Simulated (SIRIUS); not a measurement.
AlAs:

```
As Al
1.0
     0.00000    2.83040    2.83040
     2.83040    0.00000    2.83040
     2.83040    2.83040    0.00000
As Al
1 1
Direct
  0.75000 0.75000 0.75000
  0.00000 0.00000 0.00000
```

Base run:

* Program: SIRIUS 7.12.0
* Functional: LDA
* Potentials or basis: PseudoDojo 0.4.1 PBE standard (scalar relativistic)
* Cutoff: 1152 eV
* Density cutoff: 4606 eV
* k mesh: 8 × 8 × 8
* Occupations: fermi-dirac, width 0.05 eV
* Spin: no spin polarisation

Its results: band gap on the k mesh 1.38 eV; pressure -0.7 GPa.

Q: The run is repeated on the same cell with these changes: functional from LDA to PBEsol; libxc names from ["XC_LDA_X", "XC_LDA_C_PW"] to ["XC_GGA_X_PBE_SOL", "XC_GGA_C_PBE_SOL"]. What comes out?

A: Band gap on the k mesh 1.33 eV; pressure 0.7 GPa.

Caveats: the potentials were made for another functional, which shifts forces and pressure.

A k mesh can miss the band edges.

Wall time of the runs with 2 atoms in the input: LDA single point, 20 s; PBEsol single point, 21 s. They ran on one thread of Intel Xeon 6975P-C (Granite Rapids). This isn't a like-for-like benchmark. The hosts were shared, so the times are rough.
